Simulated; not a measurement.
# BeCo: the effect of functional

BeCo:

```
Co Be
1.0
     2.60600    0.00000    0.00000
     0.00000    2.60600    0.00000
     0.00000    0.00000    2.60600
Co Be
1 1
Direct
  0.50000 0.50000 0.50000
  0.00000 0.00000 0.00000
```

Alike in all runs:

```yaml
Program: an electronic-structure code
Task: band structure
Potentials_or_basis: all-electron LAPW, scalar-relativistic
Cutoff: 277 eV (chosen from the basis error)
Basis_error_allowed: 0.001 eV/atom
k_mesh: 10 × 10 × 10
Occupations: fermi-dirac, width 0.05 eV
Spin: collinear spin, ferromagnetic start
Starting_moments: "[2.0, 0.0] μB"
```

| functional | pressure (GPa) | moment (μB) |
| --- | --- | --- |
| PBEsol | ? | ? |
| LDA | -15.6 | 0.40 |
| r2SCAN | -7.1 | 0.58 |

Task: What does the run with functional PBEsol give?

Result: Pressure -9.0 GPa; moment 0.45 μB.

Timing: 3 timed runs behind this (inputs of 2 atoms) took 10 to 22 s of wall time each, on 2 threads of Arm Neoverse V2. The hosts were shared with other jobs. The program was a development build.
